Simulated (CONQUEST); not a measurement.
Runs of CONQUEST 1.3 on SnS. The structure is cubic, space group Fm-3m (No. 225). The conventional cell has a = 5.800 Å, b = 5.800 Å, c = 5.800 Å, α = 90.00°, β = 90.00°, γ = 90.00°. Sn (site symmetry m-3m) has 6 S at 2.90 Å as nearest neighbours. S (site symmetry m-3m) is surrounded by 6 Sn at 2.90 Å. Measurements of this composition are mostly on another form, of space group No. 62.

| task | level | potentials or basis | spin | cell | k mesh | smearing | SCF tolerance | other keys | mesh quality | gap on the mesh (eV) | pressure (GPa) | moment (μB) | largest force (eV/Å) |
| --- | --- | --- | --- | --- | --- | --- | --- | --- | --- | --- | --- | --- | --- |
| single point | revPBE | PseudoDojo NC LDA, DZP, grid cutoff 120 Ha | collinear, random start | volume scaled by 1.04 | 6 × 6 × 4 | fermi-dirac 0.05 eV | 1e-06 | - | not flagged | 0.29 | (a) | 0.00 | - |
| band structure | BLYP | PseudoDojo NC PBE, DZP, grid cutoff 200 Ha | collinear, antiferromagnetic start | atoms moved at random, drawn with an rms of 0.05 Å | 7 × 7 × 5 | methfessel-paxton of order 1 0.1 eV | 1e-05 | minE.SCTolerance = 1e-5; SC.LateStageReset = 10; … | not flagged | - | - | 0.00 | - |
| single point | BLYP | PseudoDojo NC PBE, DZP, grid cutoff 200 Ha | collinear, antiferromagnetic start | atoms moved at random, drawn with an rms of 0.05 Å | 7 × 7 × 5 | methfessel-paxton of order 1 0.1 eV | 1e-05 | minE.SCTolerance = 1e-5; SC.LateStageReset = 10; … | not flagged | 0.76 | 7.7 | 0.00 | 0.02 |
| single point | revPBE | PseudoDojo NC PBE, SZP, grid cutoff 80 Ha | off | as given | 6 × 6 × 4 | methfessel-paxton of order 1 0.2 eV | 1e-06 | - | not flagged | (b) | 4.2 | - | - |
| single point | PBE | PseudoDojo NC PBE, DZP, grid cutoff 120 Ha | off | as given | 7 × 7 × 5 | fermi-dirac 0.05 eV | 1e-06 | - | not flagged | - | 2.3 | - | - |
| single point | LDA-GTH | PseudoDojo NC LDA, DZP, multi-site functions of range 10 bohr, grid cutoff 100 Ha | off | atoms moved at random, drawn with an rms of 0.02 Å | 5 × 5 × 4 | fermi-dirac 0.1 eV | 1e-06 | - | not flagged | 0.71 | -2.1 | - | 0.01 |

Estimate the missing entries.

(a) 0.4; (b) 0.32.

Caveats: the basis of atomic orbitals isn't converged, which shifts pressures, moduli and gaps; spin-orbit coupling is left out, which moves the levels of the heavy elements (some runs); the potentials were made for another functional, which shifts forces and pressure (some runs); the box holds several primitive cells, so bands are folded and the points are those of the box's own zone (some runs); an odd mesh through Γ misses points on the zone boundary, where band edges often lie (some runs); the atomic basis is small (some runs); the run breaks the cell's symmetry a little (some runs).

A k mesh can miss the band edges, and the runs leave out spin-orbit coupling on Sn.

Wall time of the runs: PBE single point, 27 s; BLYP band structure, 28 s; revPBE single point (2 runs), 18 to 66 s each; LDA-GTH single point, 47 s; BLYP single point, 1.9 min. They ran on one thread of AMD EPYC 9B45 (Zen 5) or Intel Xeon Platinum 8488C (Sapphire Rapids). Launch command of the longest: `Conquest`. This isn't a like-for-like benchmark. The hosts were shared with other jobs.
